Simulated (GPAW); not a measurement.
# Mg2Ge (Fm-3m) in GPAW: notebook, part 2 of 3

GPAW 26.7.0. The steps go on from the part before.

## 4. Eps q, RPBE

This run uses another cell than the first one, of 21.62 Å³/atom, 1.064 times its volume.

Contents of run.py:

```python
import numpy as np
import spglib
from ase import Atoms
from ase.dft.bandgap import bandgap
from ase.io import read, write
from gpaw import GPAW, PW, setup_paths
from gpaw.response.df import DielectricFunction

setup_paths.insert(0, '.')

atoms = read('Mg2Ge.cif')
cell, positions, numbers = spglib.find_primitive(
    (atoms.cell[:], atoms.get_scaled_positions(), atoms.numbers), symprec=1e-4)
atoms = Atoms(numbers, cell=cell, scaled_positions=positions, pbc=True)

calc = GPAW(mode=PW(650),
            xc='RPBE',
            kpts={'size': (6, 6, 6), 'gamma': True},
            occupations={'name': 'fermi-dirac', 'width': 0.001},
            nbands=22,
            convergence={'density': 1e-06},
            maxiter=150,
            txt='gpaw.txt')
atoms.calc = calc
energy = atoms.get_potential_energy()
calc.write('gs.gpw')
write('result.traj', atoms)
print(f'Energy: {energy:.6f} eV')
print('Fermi level:', round(calc.get_fermi_level(), 4), 'eV')
print(f'Gap: {bandgap(calc)[0]:.4f} eV, direct: {bandgap(calc, direct=True)[0]:.4f} eV')

dense = calc.fixed_density(kpts={'size': (7, 7, 7), 'gamma': True},
                           nbands=48, convergence={'bands': 42, 'eigenstates': 1e-7},
                           update_fermi_level=True, txt='dense.txt')
dense.write('dense.gpw', mode='all')

df = DielectricFunction('dense.gpw', frequencies=np.array([0.0]), hilbert=False, eta=0.001,
                        ecut=50, nbands=42, txt='df.txt')
for q_c in [[0.1428571429, 0.1428571429, 0.0], [0.2857142857, 0.2857142857, 0.0], [0.4285714286, 0.4285714286, 0.0], [0.7142857143, 0.7142857143, 0.0], [0.8571428571, 0.8571428571, 0.0], [0.1428571429, 0.1428571429, 0.1428571429], [0.2857142857, 0.2857142857, 0.2857142857], [0.4285714286, 0.4285714286, 0.4285714286], [0.7142857143, 0.7142857143, 0.7142857143], [0.8571428571, 0.8571428571, 0.8571428571]]:
    e0, e = df.get_dielectric_function(xc='RPA', q_c=q_c, filename=None)
    q = np.linalg.norm(2 * np.pi * np.array(q_c) @ atoms.cell.reciprocal())
    print(q_c, f'|q| = {q:.4f} 1/A: eps {e0[0].real:.4f} without, {e[0].real:.4f} with local fields')
```

Contents of Mg2Ge.cif:

```cif
data_Mg2Ge
_cell_length_a 6.37800000
_cell_length_b 6.37800000
_cell_length_c 6.37800000
_cell_angle_alpha 90.00000000
_cell_angle_beta 90.00000000
_cell_angle_gamma 90.00000000
_space_group_name_H-M_alt 'Fm-3m'
_space_group_name_Hall '-F 4 2 3'
_space_group_IT_number 225
loop_
_space_group_symop_operation_xyz
'x,y,z'
'-x,-y,-z'
'-y,x,z'
'y,-x,-z'
'-x,-y,z'
'x,y,-z'
'y,-x,z'
'-y,x,-z'
'x,-y,-z'
'-x,y,z'
'-y,-x,-z'
'y,x,z'
'-x,y,-z'
'x,-y,z'
'y,x,-z'
'-y,-x,z'
'z,x,y'
'-z,-x,-y'
'z,-y,x'
'-z,y,-x'
'z,-x,-y'
'-z,x,y'
'z,y,-x'
'-z,-y,x'
'-z,x,-y'
'z,-x,y'
'-z,-y,-x'
'z,y,x'
'-z,-x,y'
'z,x,-y'
'-z,y,x'
'z,-y,-x'
'y,z,x'
'-y,-z,-x'
'x,z,-y'
'-x,-z,y'
'-y,z,-x'
'y,-z,x'
'-x,z,y'
'x,-z,-y'
'-y,-z,x'
'y,z,-x'
'-x,-z,-y'
'x,z,y'
'y,-z,-x'
'-y,z,x'
'x,-z,y'
'-x,z,-y'
'x,y+1/2,z+1/2'
'-x,-y+1/2,-z+1/2'
[... 63 lines left out ...]
'-z+1/2,-x,-y+1/2'
'z+1/2,-y,x+1/2'
'-z+1/2,y,-x+1/2'
'z+1/2,-x,-y+1/2'
'-z+1/2,x,y+1/2'
'z+1/2,y,-x+1/2'
'-z+1/2,-y,x+1/2'
'-z+1/2,x,-y+1/2'
'z+1/2,-x,y+1/2'
'-z+1/2,-y,-x+1/2'
'z+1/2,y,x+1/2'
'-z+1/2,-x,y+1/2'
'z+1/2,x,-y+1/2'
'-z+1/2,y,x+1/2'
'z+1/2,-y,-x+1/2'
'y+1/2,z,x+1/2'
'-y+1/2,-z,-x+1/2'
'x+1/2,z,-y+1/2'
'-x+1/2,-z,y+1/2'
'-y+1/2,z,-x+1/2'
'y+1/2,-z,x+1/2'
'-x+1/2,z,y+1/2'
'x+1/2,-z,-y+1/2'
'-y+1/2,-z,x+1/2'
'y+1/2,z,-x+1/2'
'-x+1/2,-z,-y+1/2'
'x+1/2,z,y+1/2'
'y+1/2,-z,-x+1/2'
'-y+1/2,z,x+1/2'
'x+1/2,-z,y+1/2'
'-x+1/2,z,-y+1/2'
'x+1/2,y+1/2,z'
'-x+1/2,-y+1/2,-z'
'-y+1/2,x+1/2,z'
'y+1/2,-x+1/2,-z'
'-x+1/2,-y+1/2,z'
'x+1/2,y+1/2,-z'
'y+1/2,-x+1/2,z'
'-y+1/2,x+1/2,-z'
'x+1/2,-y+1/2,-z'
'-x+1/2,y+1/2,z'
'-y+1/2,-x+1/2,-z'
'y+1/2,x+1/2,z'
'-x+1/2,y+1/2,-z'
'x+1/2,-y+1/2,z'
'y+1/2,x+1/2,-z'
'-y+1/2,-x+1/2,z'
'z+1/2,x+1/2,y'
'-z+1/2,-x+1/2,-y'
'z+1/2,-y+1/2,x'
'-z+1/2,y+1/2,-x'
'z+1/2,-x+1/2,-y'
'-z+1/2,x+1/2,y'
'z+1/2,y+1/2,-x'
'-z+1/2,-y+1/2,x'
'-z+1/2,x+1/2,-y'
'z+1/2,-x+1/2,y'
'-z+1/2,-y+1/2,-x'
'z+1/2,y+1/2,x'
'-z+1/2,-x+1/2,y'
'z+1/2,x+1/2,-y'
'-z+1/2,y+1/2,x'
'z+1/2,-y+1/2,-x'
'y+1/2,z+1/2,x'
'-y+1/2,-z+1/2,-x'
'x+1/2,z+1/2,-y'
'-x+1/2,-z+1/2,y'
'-y+1/2,z+1/2,-x'
'y+1/2,-z+1/2,x'
'-x+1/2,z+1/2,y'
'x+1/2,-z+1/2,-y'
'-y+1/2,-z+1/2,x'
'y+1/2,z+1/2,-x'
'-x+1/2,-z+1/2,-y'
'x+1/2,z+1/2,y'
'y+1/2,-z+1/2,-x'
'-y+1/2,z+1/2,x'
'x+1/2,-z+1/2,y'
'-x+1/2,z+1/2,-y'
loop_
_atom_site_label
_atom_site_type_symbol
_atom_site_symmetry_multiplicity
_atom_site_Wyckoff_symbol
_atom_site_fract_x
_atom_site_fract_y
_atom_site_fract_z
_atom_site_occupancy
Ge1 Ge 4 a 0.0000000000 0.0000000000 0.0000000000 1
Mg1 Mg 8 c 0.2500000000 0.2500000000 0.7500000000 1
```

Potentials or basis: PAW data sets generated in the run's folder for this functional, pw.

Launch:

```sh
gpaw-setup -f RPBE Ge Mg
OMP_NUM_THREADS=1 python run.py
```

gpaw.txt:

```text
__  _  _
 | _ |_)|_||  |
 |__||  | ||/\| - 26.7.0

Input parameters:
  mode=PW(ecut=650.0),
  convergence={'density': 1e-06},
  kpts=MonkhorstPack(size=(6, 6, 6), gamma=True),
  maxiter=150,
  nbands=22,
  occupations=Occupations(name='fermi-dirac', width=0.001),
  xc=XC(name='RPBE')

Diagonalizing LCAO Hamiltonian
Converting LCAO to pw mode

                      Mg

            Mg

       Ge

Atoms  # Å, Bohr magnetons
|   | symbol |        x |        y |        z |    initial magnetic moments |
|---|--------|----------|----------|----------|-----------------------------|
| 0 |     Ge | 0.000000 | 0.000000 | 0.000000 | ( 0.0000,  0.0000,  0.0000) |
| 1 |     Mg | 4.783500 | 4.783500 | 4.783500 | ( 0.0000,  0.0000,  0.0000) |
| 2 |     Mg | 1.594500 | 1.594500 | 1.594500 | ( 0.0000,  0.0000,  0.0000) |
[... 194 lines left out ...]
|iter:   1| |   -8.029366 | +0.31 |       |
|iter:   2| |   -7.976201 | -1.65 | -1.17 |
|iter:   3| |   -7.765077 | -1.59 | -1.20 |
|iter:   4| |   -7.770547 | -2.39 | -1.84 |
|iter:   5| |   -7.771556c| -3.31 | -2.32 |
|iter:   6| |   -7.771573c| -4.97 | -3.47 |
|iter:   7| |   -7.771576c| -5.99 | -3.88 |
|iter:   8| |   -7.771576c| -7.75c| -4.86 |
|iter:   9| |   -7.771576c| -8.51c| -5.52 |
|iter:  10| |   -7.771576c| -8.87c| -6.44c|

Converged in 10 steps
Energy contributions relative to reference atoms: (reference = -68008.981020)

Energy contributions:
  Kinetic:          13.072802
  Coulomb:          -8.450315
  Zero:              0.013023
  External:          0.000000
  Xc:              -12.407087
  Entropy:          -0.000000
  Spinorbit:         0.000000
  ----------------------------
  Free energy:      -7.771576
  Extrapolated:     -7.771576

dipole moment: (-20.732657, -20.732657, -20.732657)  # |e|*Ang

Fermi level: 4.690
Eigenvalues  # (at kpt = [0.000, 0.000, 0.000])
| band index |      eig [eV] | occ [0-2] |
|------------|---------------|-----------|
|          0 |       -71.706 |     2.000 |
|        ... |               |           |
|          4 |       -38.302 |     2.000 |
|          5 |       -38.289 |     2.000 |
|          6 |       -38.289 |     2.000 |
|          7 |       -38.289 |     2.000 |
|          8 |        -5.066 |     2.000 |
|          9 |         4.652 |     2.000 |
[... 8 lines left out ...]
|         18 |        11.039 |     0.000 |
|         19 |        11.775 |     0.000 |
|        ... |               |           |
|         21 |        11.775 |     0.000 |

Gap: 0.147 eV
Transition (v -> c):
  (s=0, k=0, n=11, [0.00, 0.00, 0.00]) -> (s=0, k=12, n=12, [0.50, 0.50, 0.00])
Direct/indirect transitions are different
Direct gap: 1.180 eV
Transition at: (s=0, k=0, n=11, [0.00, 0.00, 0.00])
# Writing to gs.gpw (mode='')
```

stdout:

```text
Energy: -7.771576 eV
Fermi level: 4.6901 eV
Gap: 0.1470 eV, direct: 1.1798 eV
[0.1428571429, 0.1428571429, 0.0] |q| = 0.2815 1/A: eps 11.5902 without, 10.1629 with local fields
[0.2857142857, 0.2857142857, 0.0] |q| = 0.5629 1/A: eps 6.6704 without, 6.0520 with local fields
[0.4285714286, 0.4285714286, 0.0] |q| = 0.8444 1/A: eps 4.1755 without, 3.8134 with local fields
[0.7142857143, 0.7142857143, 0.0] |q| = 1.4073 1/A: eps 2.2791 without, 2.1244 with local fields
[0.8571428571, 0.8571428571, 0.0] |q| = 1.6888 1/A: eps 1.8901 without, 1.7891 with local fields
[0.1428571429, 0.1428571429, 0.1428571429] |q| = 0.2438 1/A: eps 11.7078 without, 10.0374 with local fields
[0.2857142857, 0.2857142857, 0.2857142857] |q| = 0.4875 1/A: eps 6.9005 without, 5.9786 with local fields
[0.4285714286, 0.4285714286, 0.4285714286] |q| = 0.7313 1/A: eps 4.4681 without, 3.9030 with local fields
[0.7142857143, 0.7142857143, 0.7142857143] |q| = 1.2188 1/A: eps 2.5915 without, 2.3229 with local fields
[0.8571428571, 0.8571428571, 0.8571428571] |q| = 1.4625 1/A: eps 2.1695 without, 1.9797 with local fields
```

df.txt:

```text
FrequencyGridDescriptor(from 0.000 to 0.000 eV, 1 points)
FrequencyGridDescriptor(from 0.000 to 0.000 eV, 1 points)

Calculating chi0 body with:
    Ground state adapter containing:
    Number of spins: 1
    Number of kpoints: 343
    Number of irreducible kpoints: 20
    Number of completely occupied states: 12
    Number of partially occupied states: 12

    Linear response parametrization:
    q_c: [0.1428571429, 0.1428571429, 0.0]
    Number of frequency points: 1
    Planewave cutoff: 50.0
    Number of bands: 42
    Number of planewaves: 59
    Broadening (eta): 0.001

Integrating chi0 body.
[... 18 lines left out ...]
    Linear response parametrization:
    q_c: [0.2857142857, 0.2857142857, 0.0]
    Number of frequency points: 1
    Planewave cutoff: 50.0
    Number of bands: 42
    Number of planewaves: 52
    Broadening (eta): 0.001

Integrating chi0 body.

Symmetries of q_c:
    Direct symmetries (Uq -> q): 8
    Indirect symmetries (TUq -> q): 0
In total 8 allowed symmetries.

Integral kind: response function

Finished calculating chi0

[... 7 further blocks of this kind ...]
Calculating chi0 body with:
    Ground state adapter containing:
    Number of spins: 1
    Number of kpoints: 343
    Number of irreducible kpoints: 20
    Number of completely occupied states: 12
    Number of partially occupied states: 12

    Linear response parametrization:
    q_c: [0.8571428571, 0.8571428571, 0.8571428571]
    Number of frequency points: 1
    Planewave cutoff: 50.0
    Number of bands: 42
    Number of planewaves: 58
    Broadening (eta): 0.001

Integrating chi0 body.

Symmetries of q_c:
    Direct symmetries (Uq -> q): 6
    Indirect symmetries (TUq -> q): 0
In total 6 allowed symmetries.

Integral kind: response function

Finished calculating chi0
```

Wall time 3.5 min (1 thread of Arm Neoverse V1, shared host); peak memory 0.33 GiB.

What came out:

```yaml
Free_energy: -7.7716 eV
Band_gap_on_the_k_mesh: 0.15 eV, indirect (least direct gap 1.18 eV)
```

Caveat: an odd mesh through Γ misses points on the zone boundary, where band edges often lie.

(Part 2 of 3 ends here.)
